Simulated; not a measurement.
# Si3N4 with vanadium replacing Si: Gradients around a point defect

Defect: vanadium replacing Si, cell charge +1, 42 atoms; a supercell of Si3N4 (space group P6_3/m) built from a COD entry (perhaps calculated rather than measured), with all atoms left at the host's positions.

Space group Pm (No. 6); a = 7.6044, b = 8.7189, c = 7.6044 Å, β = 120.00°.

```csv
site,Wyckoff,site symmetry,x,y,z
V,1b,m,0.4061,0.5000,0.2315
Si2,2c,1,0.4061,0.1667,0.2315
Si4,2c,1,0.1746,0.3333,0.4061
Si5,1a,m,0.1746,0.0000,0.4061
Si7,1b,m,0.7685,0.5000,0.1746
Si8,2c,1,0.7685,0.1667,0.1746
Si10,2c,1,0.5939,0.3333,0.7685
Si11,1a,m,0.5939,0.0000,0.7685
Si13,1b,m,0.8254,0.5000,0.5939
Si14,2c,1,0.8254,0.1667,0.5939
Si16,2c,1,0.2315,0.3333,0.8254
Si17,1a,m,0.2315,0.0000,0.8254
N19,1b,m,0.2997,0.5000,0.9695
N20,2c,1,0.2997,0.1667,0.9695
N22,2c,1,0.3302,0.3333,0.2997
N23,1a,m,0.3302,0.0000,0.2997
N25,1b,m,0.0305,0.5000,0.3302
N26,2c,1,0.0305,0.1667,0.3302
N28,2c,1,0.7003,0.3333,0.0305
N29,1a,m,0.7003,0.0000,0.0305
N31,1b,m,0.6698,0.5000,0.7003
N32,2c,1,0.6698,0.1667,0.7003
N34,2c,1,0.9695,0.3333,0.6698
N35,1a,m,0.9695,0.0000,0.6698
N37,1b,m,0.6667,0.5000,0.3333
N38,2c,1,0.6667,0.1667,0.3333
N40,2c,1,0.3333,0.3333,0.6667
N41,1a,m,0.3333,0.0000,0.6667
```

One atom of each set is listed; the run and its k-mesh use a cell of 42 atoms with edges of 7.60, 7.60, 8.72 Å.

The numbers come from a DFT calculation (PBE, plane waves and PAW, scalar-relativistic, 420 eV cutoff, Γ-centred 3×3×2 k-points, Fermi–Dirac smearing 0.01 eV, cell charge +1).

C_Q = eQV_zz/h, which is 24.18 MHz for Q = 1 b and V_zz = 10²¹ V/m²; η = (V_xx − V_yy)/V_zz.

Moments used: Q(51V) = -52.00 mb; Q(14N) = 20.44 mb. A dash for C_Q marks nuclei without such a moment.

The last gradient column comes from a run on the pure host: its own cell of 14 atoms at the same lattice, PBE, 4×4×10 k-points, atoms as given. Small differences can come from the two k-meshes. Its pressure is 6 GPa.

Q: What gradients do the nuclei at and around the defect feel?

A: The run is not spin-polarised.

```json
{"site": "V", "atoms alike": "1", "distance (Å)": "0.00", "V_zz (10²¹ V/m²)": "4.31", "η": "0.49", "C_Q (MHz)": "-5.42", "V_zz (η) in the pure host": "Si 0.97 (0.42)"}
{"site": "N37", "atoms alike": "1", "distance (Å)": "1.73", "V_zz (10²¹ V/m²)": "-1.96", "η": "0.81", "C_Q (MHz)": "-0.970", "V_zz (η) in the pure host": "-4.91 (0.00)"}
{"site": "N22", "atoms alike": "2", "distance (Å)": "1.74", "V_zz (10²¹ V/m²)": "-2.19", "η": "0.89", "C_Q (MHz)": "-1.08", "V_zz (η) in the pure host": "-4.94 (0.07)"}
{"site": "N19", "atoms alike": "1", "distance (Å)": "1.74", "V_zz (10²¹ V/m²)": "1.54", "η": "0.56", "C_Q (MHz)": "0.762", "V_zz (η) in the pure host": "-4.94 (0.07)"}
{"site": "Si2", "atoms alike": "2", "distance (Å)": "2.91", "V_zz (10²¹ V/m²)": "1.19", "η": "0.93", "C_Q (MHz)": "–", "V_zz (η) in the pure host": "0.97 (0.42)"}
{"site": "Si7", "atoms alike": "1", "distance (Å)": "3.00", "V_zz (10²¹ V/m²)": "-0.68", "η": "0.54", "C_Q (MHz)": "–", "V_zz (η) in the pure host": "0.97 (0.42)"}
{"site": "Si13", "atoms alike": "1", "distance (Å)": "3.00", "V_zz (10²¹ V/m²)": "-0.66", "η": "0.79", "C_Q (MHz)": "–", "V_zz (η) in the pure host": "0.97 (0.42)"}
{"site": "Si4", "atoms alike": "2", "distance (Å)": "3.05", "V_zz (10²¹ V/m²)": "1.79", "η": "0.16", "C_Q (MHz)": "–", "V_zz (η) in the pure host": "0.97 (0.42)"}
{"site": "Si16", "atoms alike": "2", "distance (Å)": "3.05", "V_zz (10²¹ V/m²)": "1.30", "η": "0.59", "C_Q (MHz)": "–", "V_zz (η) in the pure host": "0.97 (0.42)"}
{"site": "N31", "atoms alike": "1", "distance (Å)": "3.09", "V_zz (10²¹ V/m²)": "-4.65", "η": "0.02", "C_Q (MHz)": "-2.30", "V_zz (η) in the pure host": "-4.94 (0.07)"}
{"site": "N25", "atoms alike": "1", "distance (Å)": "3.30", "V_zz (10²¹ V/m²)": "-4.91", "η": "0.04", "C_Q (MHz)": "-2.42", "V_zz (η) in the pure host": "-4.94 (0.07)"}
{"site": "N38", "atoms alike": "2", "distance (Å)": "3.38", "V_zz (10²¹ V/m²)": "-4.56", "η": "0.07", "C_Q (MHz)": "-2.25", "V_zz (η) in the pure host": "-4.91 (0.00)"}
{"site": "Si11", "atoms alike": "1", "distance (Å)": "5.65", "V_zz (10²¹ V/m²)": "0.96", "η": "0.48", "C_Q (MHz)": "–", "V_zz (η) in the pure host": "0.97 (0.42)"}
{"site": "N35", "atoms alike": "1", "distance (Å)": "5.84", "V_zz (10²¹ V/m²)": "-4.94", "η": "0.08", "C_Q (MHz)": "-2.44", "V_zz (η) in the pure host": "-4.94 (0.07)"}
```

The nearest sites are listed, then the nearest (where missing) and the farthest of each element: 14 of 28 sites, with |V_zz| up to 5.10 on the others.

Against the pure host, among the host's own atoms, the gradient tensor moves most on N19 at 1.74 Å, by 3.74 along its most changed direction (V_zz from -4.94 to 1.54, now along another axis); on N35, the farthest listed (5.84 Å), it moves by 0.10. On N19, Si7 and Si13 the largest value lies along another axis than in the host, so the two V_zz can't be compared directly.

The impurity has 4 N at 1.73–1.74 Å.

The defect repeats with the cell of 42 atoms, so it feels its images. Si11 and N35 lie about as near to a second image as to the first, so V_zz and η there (zeros too) aren't those beside a lone defect. A uniform background compensates the cell's charge. The cell keeps the host's lattice, and with the defect in it the PBE pressure is 10 GPa (in a charged cell this depends on the convention for the mean potential). The neighbours have not yet relaxed around the defect (largest force 1.9 eV/Å), and relaxing can change the values around it severalfold. Where η is near 1 the sign of V_zz means little.

Time and hardware: of two timed runs behind this (inputs of 14 to 42 atoms), the shorter took 9.6 s of wall time and the longer 2.1 min, on 1 to 4 threads of Arm Neoverse N1 or Arm Neoverse V2. Launch command of the longer: `dft run input.yaml --threads 1 --pin off --max-ram 3072MiB --backend cpu --events-out ev --progress --plain --runs-dir out`. The machines were shared, and the program was a development build.
